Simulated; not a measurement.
**Convergence test, TiSi**

The calculation used DFT PBE, scalar-relativistic, plane waves, PAW.

```yaml
crystal:
  lattice:
    - [1.81618, -2.11762, 0.00000]
    - [1.81618, 2.11762, 0.00000]
    - [0.00000, 0.00000, 3.80393]
  atoms:
    - { symbol: Ti, position: [0.50000, 0.50000, 0.00000] }
    - { symbol: Si, position: [0.00000, 0.00000, 0.50000] }
```

- plane-wave cutoff: 420 eV
- occupation rule: Gaussian smearing, 0.1 eV
- spin treatment: unpolarised

The atoms stay fixed while the k-point mesh is varied. ΔE is the energy extrapolated to zero smearing, less that of the reference run (24×24×18). The cell isn't necessarily relaxed at this level. The meshes are Γ-centred. Pressure is positive in compression.

```
    mesh  ΔE (meV/atom) P (GPa) irreducible points
   1×1×1            149   -10.69                   1
   2×2×2           -720    -2.49                   6
   4×4×4           25.7    -0.40                  21
   6×6×4           2.78    -0.04                  39
   8×8×6           2.80     0.22                  84
 10×10×8          -2.20     0.04                 155
12×12×10          -0.42     0.03                 258
14×14×10           0.43     0.10                 342
16×16×12           0.17     0.03                 511
20×20×14           0.02     0.02                 888
22×22×16           0.02     0.05                1197
24×24×18           0.00     0.03                1570
```

Cost: 12 timed runs behind this (PBE single point; inputs of 2 atoms) took 0.19 to 7.2 s of wall time each (median 1 s), on 2 threads (processor not recorded). The program was a development build.
